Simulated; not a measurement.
Free-standing sheet of VS2:

```xyz
3
Lattice="3.1404 0.0000 0.0000 -1.5702 2.7196 0.0000 0.0000 0.0000 31.8670" Properties=species:S:1:pos:R:3 pbc="T T F"
S     1.5702    0.9065   14.4569
V     0.0000    0.0000   15.9335
S     0.0000    1.8131   17.4101
```

Computed with an electronic-structure code, DFT PBE+D3(BJ), scalar-relativistic, plane waves, PAW. Cutoff 420 eV; k points 15×15×1 on the computed 3-atom cell (Γ-centred); Gaussian smearing, width 0.10 eV; no spin polarisation. The sheet is isolated along c (Coulomb cut-off).

Without a field its gap is none (metal or semimetal).

Q: An external electric field is applied along +c with the atoms held. How do the gap, the energy and the largest force respond?

A:
```json
{"field (V/Å)": "-0.20", "gap": "none (metal or semimetal)", "ΔE (meV/cell)": "-4.7", "largest force (eV/Å)": "0.012"}
{"field (V/Å)": "+0.10", "gap": "none (metal or semimetal)", "ΔE (meV/cell)": "-1.2", "largest force (eV/Å)": "0.006"}
{"field (V/Å)": "+0.20", "gap": "none (metal or semimetal)", "ΔE (meV/cell)": "-4.7", "largest force (eV/Å)": "0.012"}
{"field (V/Å)": "+0.35", "gap": "none (metal or semimetal)", "ΔE (meV/cell)": "-14.5", "largest force (eV/Å)": "0.021"}
```

Spin polarisation was left out, and a magnetic state may lie lower.

Wall-clock times with 3 atoms in the input: PBE+D3(BJ) single point (4 runs), 11 to 13 s each on 2 threads; PBE+D3(BJ) cell relaxation (2 runs), 23 to 42 s each on 1 to 2 threads. They ran on Arm Neoverse V2 (where recorded). The times give a sense of scale, and aren't a controlled comparison. Some hosts were shared, and the program was a development build.
